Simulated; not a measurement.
# CsYbCl3 under changes of volume

One of the cells (31.945 Å³/atom); the others are scaled copies at fixed shape and fractional positions:

```xyz
5
Lattice="5.4257 0.0000 0.0000 0.0000 5.4257 0.0000 0.0000 0.0000 5.4257" Properties=species:S:1:pos:R:3 pbc="T T T"
Yb    2.7129    2.7129    2.7129
Cs    0.0000    0.0000    0.0000
Cl    0.0000    2.7129    2.7129
Cl    2.7129    0.0000    2.7129
Cl    2.7129    2.7129    0.0000
```

The cell comes from a database or a generator and needn't be the stable form of this composition.

| Item | Value |
| --- | --- |
| Program | unnamed code |
| Functional | PBE |
| Potentials or basis | built-in PAW |
| Cutoff | 420 eV (not typed: the program's choice for these potentials) |
| k mesh | 5 × 5 × 5 |
| Occupations | fermi-dirac, width 0.05 eV |
| Spin | collinear spin, ferromagnetic start |
| Starting moments | [1.0, 0.0, 0.0, 0.0, 0.0] μB |

| volume (Å³/atom) | energy over the lowest point (meV/atom) | pressure (GPa) | gap on the mesh (eV) |
| --- | --- | --- | --- |
| 30.028 | 21.85 | 2.7 | 0.89 |
| 30.667 | 12.59 | 2.0 | 0.83 |
| 31.306 | 6.04 | 1.3 | 0.77 |
| 31.945 | 1.93 | 0.7 | 0.71 |
| 32.584 | 0.00 | 0.2 | 0.66 |
| 33.223 | 0.02 | -0.2 | 0.62 |
| 33.862 | ? | ? | ? |

Question: What does the run at 33.862 Å³/atom give?

Answer: Energy over the lowest point 1.79 meV/atom; pressure -0.6 GPa; gap on the mesh 0.58 eV.

Worked out: A Birch-Murnaghan fit of order 3 (a polynomial in V^(-2/3)) to the other rows has its minimum at 32.89 Å³/atom with B0 = V·E''(V) = 24 GPa and B' = 4.6. It gives 1.80 meV/atom at 33.862 Å³/atom, against the run's 1.79, and -dE/dV = -0.6 GPa, against -0.6. A straight line through the other rows of the gap, of slope -2.72 eV per unit of ln V (its deformation potential), extrapolates to 0.56 eV, against the run's 0.58.

Energies are extrapolated to zero smearing.

Caveats: odd divisions of the mesh miss points on the zone boundary, where band edges often lie, so the gap on the mesh can be too wide; spin-orbit coupling is left out, which moves the levels of the heavy elements; without U or exact exchange the f levels are misplaced, which can shift volumes; the starting moments weren't kept.

A mesh can miss the band edges.

Timing: 7 timed runs behind this (PBE single point; inputs of 5 atoms) needed 5.3 to 7.2 s of wall time each (median 5.9 s), on 2 threads of Arm Neoverse V2. Launch command: `dft run input.yaml --threads 2 --pin off --max-ram 5120MiB --backend cpu --events-out ev --progress --plain --runs-dir out`. The hosts were shared, and the program was a development build.
